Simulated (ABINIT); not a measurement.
## V: equation of state with PBEsol

The system is V.

```
V
1.0
    -1.51435    1.51435    1.51435
     1.51435   -1.51435    1.51435
     1.51435    1.51435   -1.51435
V
1
Direct
  0.00000 0.00000 0.00000
```

```
Program             : ABINIT 10.8.3 (patched build)
Task                : equation of state
Functional          : PBEsol
Potentials or basis : JTH PAW PBE v2.0
Cutoff              : 408 eV
k mesh              : 12 × 12 × 12
Occupations         : fermi-dirac, width 0.05 eV
Spin                : collinear spin, ferromagnetic start
Starting moments    : [2.0] μB
```

The equilibrium volume is 13.01 Å³/atom (rough: see the caveat). The bulk modulus is 195 GPa (rough).

Energy against volume, from the lowest point:
| volume (Å³/atom) | energy (meV/atom) |
| --- | --- |
| 13.058 | 0.00 |
| 13.336 | 4.60 |
| 13.613 | 15.63 |
| 13.891 | 32.43 |
| 14.169 | 54.43 |
| 14.447 | 81.13 |
| 14.725 | 112.07 |

Run time: 110 s on 1 thread of Arm Neoverse V1 (shared host), peak memory 0.14 GiB.

Caveat: pressures at fixed basis lie under the slope of the energies; the minimum lies near or beyond the end of the volumes run; the PAW data sets were made with another functional, which shifts forces and pressure a little.
